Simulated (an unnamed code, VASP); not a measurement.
Given: the input of a run of VASP 6.6.1 on CuO (Tenorite).

The input INCAR:

```
SYSTEM = CuO
ALGO     = Normal         ! electronic algorithm
EDIFF    = 1E-7           ! SCF threshold, eV
ENCUT    = 520            ! plane-wave cutoff, eV
GGA      = PS             ! functional
ISIF     = 2              ! what is computed and relaxed
ISMEAR   = -1             ! smearing method
LASPH    = .TRUE.         ! aspherical terms in the spheres
LCHARG   = .TRUE.         ! write CHGCAR
LELF     = .TRUE.         ! ELF
LREAL    = .FALSE.        ! projectors in reciprocal space
LVHAR    = .TRUE.       
LWAVE    = .FALSE.        ! write WAVECAR
NBANDS   = 25             ! bands
NELM     = 100            ! most SCF steps
PREC     = Accurate       ! precision mode
SIGMA    = 0.05           ! smearing width, eV
```

KPOINTS

```
k-points
0
G
  10 10 5
  0 0 0
```

POSCAR

```
CuO
1.0
    2.3446500000     -1.7134000000      0.0000000000
    2.3446500000      1.7134000000      0.0000000000
   -0.8605543552      0.0000000000      5.0594363927
Cu O
2 2
Direct
    0.4968000000      0.0032000000      0.5000000000
    0.0032000000      0.4968000000      0.0000000000
    0.4056000000      0.5714000000      0.7537000000
    0.5714000000      0.4056000000      0.2537000000
```

Potentials or basis: VASP PAW PBE potentials, release 64 (Cu, O).

Command:

```sh
$ cat potpaw_PBE.64/Cu/POTCAR potpaw_PBE.64/O/POTCAR > POTCAR
$ mpirun -np 1 vasp_std > vasp.out
```

Problem. Set up the same calculation for the unnamed code. Potentials there: unnamed-code PAW.

Solution. As run (the cutoff follows the program's own potentials):

The input input.yaml:

```yaml
crystal:
  lattice:
    - [2.34465, -1.7134, 0.0]
    - [2.34465, 1.7134, 0.0]
    - [-0.8605543552, 0.0, 5.0594363927]
  atoms:
    - { symbol: Cu, position: [0.4968, 0.0032, 0.5] }
    - { symbol: Cu, position: [0.0032, 0.4968, 0.0] }
    - { symbol: O, position: [0.4056, 0.5714, 0.7537] }
    - { symbol: O, position: [0.5714, 0.4056, 0.2537] }
hamiltonian:
  xc: pbesol
  pseudopotentials: { kind: paw }
kpoints:
  mp_grid: { grid: [10, 10, 5] }
scf:
  occupations: { method: fermi_dirac, width: 0.05 }
output:
  forces: true
  stress: true
  eigenvalues: true
```

Potentials or basis: unnamed-code PAW.

Launch:

```console
$ dft run input.yaml --threads 1 --pin off --max-ram 3584MiB --backend cpu --events-out ev --progress --plain --runs-dir out
```

Both were run:

|  | VASP | unnamed code | unnamed code less VASP |
| --- | --- | --- | --- |
| gap on the k mesh at the Fermi level (eV) | none | none | - |
| pressure (GPa) | -2.0 | -2.7 | -0.66 |
| largest component of the traceless stress (GPa) | 1.88 | 2.25 | +0.370 |
| rms of the force components (eV/Å) | 0.432 | 0.425 | -0.0073 |

Atom by atom the forces differ by 0.022 eV/Å (rms over components). A gap of «none» marks a metal or a gap that the smearing closes. The functional is the same, so the differences come from potentials, cutoffs and numerics. The two sets of potentials don't hold the same shells in valence.

Caveats: the run has no spin polarisation; semilocal functionals often make such compounds metallic where correlation or magnetic order opens a gap, which also shifts bond lengths; the PAW data sets were made with another functional, which shifts forces and pressure a little (VASP); the pressure holds a Pulay correction of +0.8 GPa for the finite cutoff (unnamed code); the PAW data sets come from PBE, with cores solved anew for the run's functional, which leaves a small shift of forces and pressure (unnamed code). With open d or f shells a metallic result of PBEsol can be an artefact of self-interaction; +U or a hybrid may open a gap.

Run times:

- unnamed code: 9.9 s of wall time on 1 thread of an Intel Xeon at 2.3 GHz, started by `dft run input.yaml --threads 1 --pin off --max-ram 3584MiB --backend cpu --events-out ev --progress --plain --runs-dir out`.

Each run was timed once on a host shared with other jobs, which can slow it. A run may also have computed things that aren't shown. The unnamed code was a development build. These times show the scale of the cost.
